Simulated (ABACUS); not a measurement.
The system is TaRu.

```
CELL_PARAMETERS angstrom
3.05300 0.00000 0.00000
0.00000 3.05300 0.00000
0.00000 0.00000 3.38900
ATOMIC_POSITIONS crystal
Ta 0.50000 0.50000 0.50000
Ru 0.00000 0.00000 0.00000
```

* Program: ABACUS 3.10.1
* Task: single point
* Functional: PBE
* Potentials or basis: PseudoDojo NC SR 0.4.1 PBE standard
* Cutoff: 1361 eV
* Density cutoff: 5442 eV
* Basis: DZP LCAO (the cutoffs set its grid)
* k mesh: 9 × 9 × 8
* Occupations: fermi-dirac, width 0.05 eV
* Spin: no spin polarisation

On this cell: pressure 4.1 GPa; largest force under 0.003 eV/Å; band gap on the k mesh none (metal or under the smearing width).

The same run follows on a disturbed copy (atoms moved at random, drawn with an rms of 0.05 Å):

```xyz
2
Lattice="3.0530 0.0000 0.0000 0.0000 3.0530 0.0000 0.0000 0.0000 3.3890" Properties=species:S:1:pos:R:3 pbc="T T T"
Ta    1.5321    1.5535    1.6426
Ru    0.0031   -0.0203   -0.0122
```

Q: What changes?

A: The energy (extrapolated to zero smearing) moves by +5.3 meV/atom; pressure 4.4 GPa; largest force 0.354 eV/Å; band gap on the k mesh none (metal or under the smearing width).

Forces in eV/Å, atoms in the order of the input:
```
Ta  -0.014 -0.267  0.232
Ru   0.014  0.267 -0.232
```

Stress tensor (GPa, compression positive):
```
 4.40  0.01  0.00
 0.01  4.21 -0.05
 0.00 -0.05  4.64
```

Caveats: the atomic orbitals were generated for these runs and aren't a published set; the basis of atomic orbitals isn't converged, which shifts pressures, moduli and gaps.

Timing: of two timed runs behind this (PBE single point; inputs of 2 atoms), the shorter took 7.2 s of wall time and the longer 11 s, on 4 MPI ranks of Intel Xeon 6975P-C (Granite Rapids). Launch command: `OMP_NUM_THREADS=1 mpirun -np 4 abacus > log`. The hosts were shared with other jobs, which can slow a run.
